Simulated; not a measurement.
Light or heavy electrons for an n-channel?

Plane-wave DFT, PBE, scalar-relativistic PAW potentials, cutoff 420 eV, no spin-orbit coupling; no spin polarisation. Relaxed crystals whose conduction band edge is a single valley at Γ; masses by central differences along the Cartesian axes of the standard setting.

```csv
crystal,gap (eV),gap kind,m_x,m_y,m_z (mₑ)
InP (F-43m),0.44,direct,0.039,0.039,0.039
TiO₂ (P4_2/mnm),1.86,direct,1.16,1.16,0.577
InGaO₃ (P6_3/mmc),1.34,indirect,0.19,0.19,0.16
NaMgAs (P4/nmm),0.95,indirect,0.0926,0.0926,0.16
GaN (P6_3mc),1.71,direct,0.16,0.16,0.144
```

Task: Take a film 7 nm thick, normal along z, current along x, at 300 K. Work out the injection velocity, the density-of-states capacitance and the confinement shift.

Result: For a non-degenerate gas v_T = √(2k_BT/πm_x) = 5.38×10⁶ cm/s ÷ √(m_x/mₑ); one valley with both spins has C_Q = e²√(m_x m_y)/πħ² = 66.9 μF/cm² × √(m_x m_y)/mₑ; hard walls lift the first subband by ħ²π²/(2m_z t²) = 376 meV nm² ÷ (t² m_z/mₑ).
```csv
crystal,v_T (10⁷ cm/s),C_Q (μF/cm²),shift (meV)
InP (F-43m),2.72,2.6,197
TiO₂ (P4_2/mnm),0.50,77.6,13
InGaO₃ (P6_3/mmc),1.23,12.7,48
NaMgAs (P4/nmm),1.77,6.2,48
GaN (P6_3mc),1.34,10.7,53
```

Task: With a gate oxide of 1 nm equivalent thickness (3.45 μF/cm²), which gives the most current per gate overdrive in the ballistic limit?

Result: The gate capacitance is the series value C_G = 1/(1/C_ox + 1/C_Q), and the current goes as C_G v_T: InP (F-43m) 1.00, NaMgAs (P4/nmm) 0.97, GaN (P6_3mc) 0.87, InGaO₃ (P6_3/mmc) 0.83, TiO₂ (P4_2/mnm) 0.41 (relative). For an isotropic mass C_G v_T peaks where C_Q = C_ox, at about 0.05 mₑ. This measure doesn't part those within 10 % of the top value: InP (F-43m), NaMgAs (P4/nmm). C_Q is the degenerate value and v_T the non-degenerate one; at high drain bias only forward-going states fill, which halves C_Q, while degeneracy raises the velocity, so values within about 10 % of each other aren't ranked. Scattering and the charge centroid are left out, and so are side valleys, which confinement lifts less and can make the lowest. Compounds of alkali metals are ruled out in practice, since their ions drift in the gate field. In oxides whose conduction band is of d states, electrons tend to self-trap as polarons, and the band mass says little. Where the shift is under 25 meV (TiO₂ (P4_2/mnm)) higher subbands (the second lies three shifts above the first) fill in part at 300 K, so C_Q is larger than given. Where the shift is over a third of the gap (InP (F-43m)) the band isn't parabolic that far up, so the true shift is smaller and the mass larger. Semilocal functionals give gaps too small and so, as a rule, masses too light.

Cost: about 7.4 core-minutes for the runs cited, on Arm Neoverse V1, Arm Neoverse V2, AMD EPYC 9R45 (Zen 5) (shared hosts).